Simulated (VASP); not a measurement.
**Cs2O under changes of volume**

One of the cells (33.761 Å³/atom); the others are scaled copies at fixed shape and fractional positions:

```
Cs O
1.0
     2.14209    1.23674    6.37192
    -2.14209    1.23674    6.37192
     0.00000   -2.47348    6.37192
Cs O
2 1
Direct
  0.74400 0.74400 0.74400
  0.25600 0.25600 0.25600
  0.00000 0.00000 0.00000
```

```yaml
Program: VASP 6.6.1
Functional: PBE
Potentials_or_basis: VASP PAW PBE potentials, release 64 (Cs_sv, O)
Cutoff: 520 eV
k_mesh: 7 × 7 × 7
Occupations: fermi-dirac, width 0.05 eV
Spin: no spin polarisation
```

```csv
volume (Å³/atom),energy over the lowest point (meV/atom),pressure (GPa),gap on the mesh (eV),largest force (eV/Å)
31.113,32.07,3.0,1.38,0.339
31.775,20.99,2.3,1.31,0.241
32.437,12.55,1.7,1.24,0.151
33.761,?,?,?,?
34.423,0.41,0.2,1.04,0.084
35.085,0.00,-0.1,0.98,0.151
```

Q: What does the run at 33.761 Å³/atom give?

A: Energy over the lowest point 2.50 meV/atom; pressure 0.7 GPa; gap on the mesh 1.10 eV; largest force 0.012 eV/Å.

Worked out: A Birch-Murnaghan fit of order 3 (a polynomial in V^(-2/3)) to the other rows has its minimum at 34.92 Å³/atom with B0 = V·E''(V) = 19.7 GPa and B' = 4.9 at fixed shape and positions, which overstates the stiffness. It gives 2.50 meV/atom at 33.761 Å³/atom, against the run's 2.50, and -dE/dV = 0.7 GPa, against 0.7. A straight line through the other rows of the gap, of slope -3.34 eV per unit of ln V, gives 1.11 eV, against the run's 1.10.

Energies are extrapolated to zero smearing.

Caveats: spin-orbit coupling is left out, which moves the levels of the heavy elements; an odd mesh through Γ misses points on the zone boundary, where band edges often lie.

Run times: 6 timed runs behind this (PBE equation of state; inputs of 3 atoms) needed 2.7 to 4.7 min of wall time each (median 3 min), on one MPI rank of Intel Xeon Platinum 8559C (Emerald Rapids). Launch command: `mpirun -np 1 vasp_std > vasp.out`. The hosts were shared with other jobs.
